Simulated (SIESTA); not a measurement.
TaF3:

```
CELL_PARAMETERS angstrom
3.90120 0.00000 0.00000
0.00000 3.90120 0.00000
0.00000 0.00000 3.90120
ATOMIC_POSITIONS crystal
Ta 0.00000 0.00000 0.00000
F 0.00000 0.00000 0.50000
F 0.00000 0.50000 0.00000
F 0.50000 0.00000 0.00000
```

Base run:

| Property | Result |
| --- | --- |
| Program | SIESTA 5.4.2 |
| Functional | vdW-DF2 |
| Potentials or basis | PseudoDojo 0.4 standard (PBE files) |
| Basis | DZP (energy shift 0.003 Ry; two zetas on semicore shells) |
| Grid cutoff | 800 Ry |
| Energy shift | 0.003 Ry |
| k mesh | 7 × 7 × 7 |
| Occupations | fermi-dirac, width 0.05 eV |
| Spin | no spin polarisation |

Its results: band gap on the k mesh none (metal or under the smearing width); pressure 34.8 GPa.

After a change of settings the same cell gave: band gap on the k mesh none (metal or under the smearing width); pressure 29.2 GPa. Which change was it?
A. functional from vdW-DF2 to vdW-DF-C09
B. functional from vdW-DF2 to vdW-DF-cx
C. functional from vdW-DF2 to PBE
D. functional from vdW-DF2 to optB88-vdW

C.

Caveats: the pressure on the cell as given is tens of GPa; short orbitals over semicore shells can move pressures by several GPa; the basis of atomic orbitals isn't converged, which shifts pressures, moduli and gaps; the potentials were made for another functional, which shifts forces and pressure (some runs).

Cost: 7 timed runs behind this (inputs of 4 atoms) took 43 to 91 s of wall time each (median 77 s), on one thread of Intel Xeon Platinum 8488C (Sapphire Rapids). For example: PBE single point, 43 s; vdW-DF-C09 single point, 76 s; vdW-DF single point, 77 s; optB88-vdW single point, 80 s; vdW-DF-cx single point, 86 s; vdW-DF2 single point, 91 s. Each time covers all that its run computed. The hosts were shared, so the times are rough.
